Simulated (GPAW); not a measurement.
Set up this calculation in GPAW 26.7.0, as an ASE script.

```
Task                : relaxation of cell and atoms
Functional          : PBEsol
Potentials or basis : PAW data sets generated in the run's folder for this functional
Cutoff              : 600 eV
Basis               : pw
k mesh              : 7 × 7 × 5
Occupations         : fermi-dirac, width 0.05 eV
Spin                : no spin polarisation
Target pressure     : 10 GPa
Maxiter             : 150
Optimizer           : BFGS
Fmax                : 0.02 eV/Å
Max steps           : 60
Target pressure     : 10 GPa
Convergence         : density=1e-05 forces=0.0001
```

The system is TiMo.

```
Mo Ti
1.0
     1.59357   -2.36042    0.00000
     1.59357    2.36042    0.00000
     0.00000    0.00000    4.25072
Mo Ti
1 1
Direct
  0.00000 0.00000 0.00000
  0.50000 0.50000 0.50000
```

The cell comes from a database or a generator and needn't be the stable form of this composition.

The input as run:

run.py

```python
from ase import Atoms
from ase.filters import FrechetCellFilter
from ase.io import write
from ase.optimize import BFGS
from ase.units import GPa
from gpaw import GPAW, PW, setup_paths

setup_paths.insert(0, '.')

atoms = Atoms(['Mo', 'Ti'],
              cell=[[1.593572, -2.3604228448, 0.0],
                    [1.593572, 2.3604228448, 0.0],
                    [0.0, 0.0, 4.2507215034]],
              scaled_positions=[[0.0, 0.0, 0.0],
                                [0.5, 0.5, 0.5]],
              pbc=True)

calc = GPAW(mode=PW(600),
            xc='PBEsol',
            kpts={'size': (7, 7, 5), 'gamma': True},
            occupations={'name': 'fermi-dirac', 'width': 0.05},
            nbands=26,
            convergence={'density': 1e-05, 'forces': 0.0001},
            maxiter=150,
            txt='gpaw.txt')
atoms.calc = calc
opt = BFGS(FrechetCellFilter(atoms, scalar_pressure=10 * GPa), trajectory='relax.traj', logfile='-')
done = opt.run(fmax=0.02, steps=60)
calc.write('gs.gpw')
write('result.traj', atoms)
print('Converged:', done)
print('Cell:', atoms.cell.cellpar().round(4))
print('Volume:', round(atoms.get_volume(), 4))
print(atoms.get_scaled_positions().round(5))
```

Potentials or basis: PAW data sets generated in the run's folder for this functional, pw.

Run with:

```bash
$ gpaw-setup -f PBEsol Mo Ti
$ OMP_NUM_THREADS=1 python run.py
```

Results of the run:

* Relaxed volume: 14.65 Å³/atom
* Relaxed cell: a = 2.741 Å, b = 2.741 Å, c = 4.211 Å, α = 90.00°, β = 90.00°, γ = 112.13°
* Space group after relaxing (to 0.05 Å): Cmmm (No. 65)
* Energy change on relaxing (the enthalpy is what falls): +10.0 meV/atom
* Ionic steps: 9
* Pressure after relaxing: 10.0 GPa
* Band gap on the k mesh: none (metal or under the smearing width)

Caveat: the real-space grid changes only in steps as the cell moves.

Run time: 73 s on 1 thread of AMD EPYC 9R45 96-Core Processor (Zen 5), with other jobs on the host, peak memory 0.31 GiB.
